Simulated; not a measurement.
## SnO: the effect of functional

Crystal: SnO.

```
Sn O
1.0
     3.83895    0.00000    0.00000
     0.00000    3.83895    0.00000
     0.00000    0.00000    4.91928
Sn O
2 2
Direct
  0.50000 0.00000 0.76463
  0.00000 0.50000 0.23537
  0.00000 0.00000 0.00000
  0.50000 0.50000 0.00000
```

The cell is a database's computed one.

The cell isn't the ideal one: volume scaled by 1.02.

Alike in all runs:

```yaml
Program: an electronic-structure code
Task: single point
Potentials_or_basis: all-electron LAPW, scalar-relativistic
Cutoff: 314 eV (chosen from the basis error)
Basis_error_allowed: 0.002 eV/atom
k_mesh: 7 × 7 × 6
Occupations: fermi-dirac, width 0.05 eV
Spin: no spin polarisation
```

```csv
functional,gap on the mesh (eV),pressure (GPa),largest force (eV/Å)
LDA,0.52,-5.0,0.49
PBEsol,0.42,-2.3,0.19
r2SCAN,?,?,?
```

What does the run with functional r2SCAN give?

gap on the mesh 0.58 eV; pressure -2.3 GPa; largest force 0.40 eV/Å.

Caveats: spin-orbit coupling is left out, which moves the levels of the heavy elements; an odd mesh through Γ misses points on the zone boundary, where band edges often lie.

Wall-clock times with 4 atoms in the input: LDA single point, 16 s; PBEsol single point, 17 s; r2SCAN single point, 20 s. They ran on 2 threads of Arm Neoverse V2. This isn't a like-for-like benchmark. The hosts were shared with other jobs. The program was a development build.
